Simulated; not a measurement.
Crystal: CuO (Tenorite).

```
Cu O
1.0
     2.34465   -1.71340    0.00000
     2.34465    1.71340    0.00000
    -0.86055    0.00000    5.05944
Cu O
2 2
Direct
  0.49680 0.00320 0.50000
  0.00320 0.49680 0.00000
  0.40560 0.57140 0.75370
  0.57140 0.40560 0.25370
```

Base run:

```yaml
Program: an electronic-structure code
Functional: PBEsol
Potentials_or_basis: built-in PAW
Cutoff: 420 eV
Density_cutoff: 1680 eV
k_mesh: 10 × 10 × 5
Occupations: fermi-dirac, width 0.05 eV
Spin: no spin polarisation
Hubbard_terms: Cu d U = 8 eV
```

Its results: band gap on the k mesh none (metal or under the smearing width); pressure 1.8 GPa; largest force 0.832 eV/Å.

Problem. After a change of settings the same cell gave: band gap on the k mesh none (metal or under the smearing width); pressure -1.4 GPa; largest force 0.762 eV/Å. Which change was it?
A. hubbard terms from Cu d U = 8 eV to Cu d U = 6 eV
B. hubbard terms from Cu d U = 8 eV to Cu d U = 3 eV
C. functional from PBEsol to LDA; hubbard terms from Cu d U = 8 eV to none; hubbard projectors from ortho-atomic (the default) to none
D. hubbard terms from Cu d U = 8 eV to none; hubbard projectors from ortho-atomic (the default) to none

Solution. B.

Caveats: the run has no spin polarisation; U without spin polarisation on a metal has little footing; the PAW data sets come from PBE, with cores solved anew for the run's functional, which leaves a small shift of forces and pressure.

Not every run made on this cell is shown here.

Run times: 10 timed runs behind this (inputs of 4 atoms) took 15 to 26 s of wall time each (median 19 s), on 1 to 2 threads of various AMD EPYC and Intel Xeon processors. Of these: PBEsol band structure, 15 s on 2 threads; PBEsol+U band structure (7 runs), 18 to 20 s each on 2 threads; LDA band structure, 20 s on one thread. Each time covers all that its run computed. The hosts were shared, and the program was a development build.
